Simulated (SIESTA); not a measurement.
# MoW under changes of volume

One of the cells (16.148 Å³/atom); the others are scaled copies at fixed shape and fractional positions:

```xyz
2
Lattice="1.5897 -2.2491 0.0000 1.5897 2.2491 0.0000 0.0000 0.0000 4.5163" Properties=species:S:1:pos:R:3 pbc="T T T"
W     1.5897    0.0000    2.2582
Mo    0.0000    0.0000    0.0000
```

The cell comes from a database or a generator and needn't be the stable form of this composition.

- Program: SIESTA 5.4.2
- Functional: PBE
- Potentials or basis: PseudoDojo 0.4 standard (PBE files)
- Basis: DZP (energy shift 0.003 Ry; two zetas on semicore shells)
- Grid cutoff: 800 Ry
- Energy shift: 0.003 Ry
- k mesh: 10 × 10 × 6
- Occupations: fermi-dirac, width 0.05 eV
- Spin: no spin polarisation

```csv
volume (Å³/atom),energy over the lowest point (meV/atom),pressure (GPa)
14.881,104.72,28.3
15.198,57.04,20.2
15.515,?,?
16.148,0.00,0.1
16.465,5.21,-5.2
16.781,20.41,-10.0
```

Problem. What does the run at 15.515 Å³/atom give?

Solution. Energy over the lowest point 24.53 meV/atom; pressure 12.9 GPa.

Worked out: A Birch-Murnaghan fit of order 3 (a polynomial in V^(-2/3)) to the other rows has its minimum at 16.16 Å³/atom with B0 = V·E''(V) = 289 GPa and B' = 4.2 at fixed shape and positions, which overstates the stiffness. It gives 24.66 meV/atom at 15.515 Å³/atom, against the run's 24.53, and -dE/dV = 12.7 GPa, against 12.9.

Energies are extrapolated to zero smearing.

Caveats: short orbitals over semicore shells can move pressures by several GPa; the basis of atomic orbitals isn't converged, which shifts pressures, moduli and gaps.

Run times: 6 timed runs behind this (PBE single point; inputs of 2 atoms) needed 78 to 88 s of wall time each (median 82 s), on one thread of Arm Neoverse V2. Launch command of the longest: `siesta MoW.fdf > MoW.out 2>&1`. The hosts were shared with other jobs.
